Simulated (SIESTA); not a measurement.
MoW under changes of volume

One of the cells (15.831 Å³/atom); the others are scaled copies at fixed shape and fractional positions:

```
CELL_PARAMETERS angstrom
1.57928 -2.23430 0.00000
1.57928 2.23430 0.00000
0.00000 0.00000 4.48659
ATOMIC_POSITIONS crystal
W 0.50000 0.50000 0.50000
Mo 0.00000 0.00000 0.00000
```

The cell comes from a database or a generator and needn't be the stable form of this composition.

* Program: SIESTA 5.4.2
* Functional: LDA
* Potentials or basis: PseudoDojo 0.4 standard (LDA files)
* Basis: DZP (energy shift 0.003 Ry; two zetas on semicore shells)
* Grid cutoff: 800 Ry
* Energy shift: 0.003 Ry
* k mesh: 10 × 10 × 6
* Occupations: fermi-dirac, width 0.05 eV
* Spin: no spin polarisation

```tsv
volume (Å³/atom)	energy over the lowest point (meV/atom)	pressure (GPa)
14.881	20.76	12.7
15.198	3.32	5.2
15.515	0.00	-1.6
15.831	9.42	-7.7
16.148	30.30	-13.2
16.465	61.39	-18.1
16.781	?	?
```

What does the run at 16.781 Å³/atom give?

Energy over the lowest point 101.60 meV/atom; pressure -22.4 GPa.

Worked out: A Birch-Murnaghan fit of order 3 (a polynomial in V^(-2/3)) to the other rows has its minimum at 15.43 Å³/atom with B0 = V·E''(V) = 322 GPa and B' = 4.3 at fixed shape and positions, which overstates the stiffness. It gives 101.59 meV/atom at 16.781 Å³/atom, against the run's 101.60, and -dE/dV = -22.5 GPa, against -22.4.

Energies are extrapolated to zero smearing.

Caveats: short orbitals over semicore shells can move pressures by several GPa; the basis of atomic orbitals isn't converged, which shifts pressures, moduli and gaps.

Cost: 7 timed runs behind this (LDA single point; inputs of 2 atoms) took 86 to 99 s of wall time each (median 91 s), on one thread of Arm Neoverse V2. Launch command of the longest: `siesta MoW.fdf > MoW.out 2>&1`. The hosts were shared with other jobs.
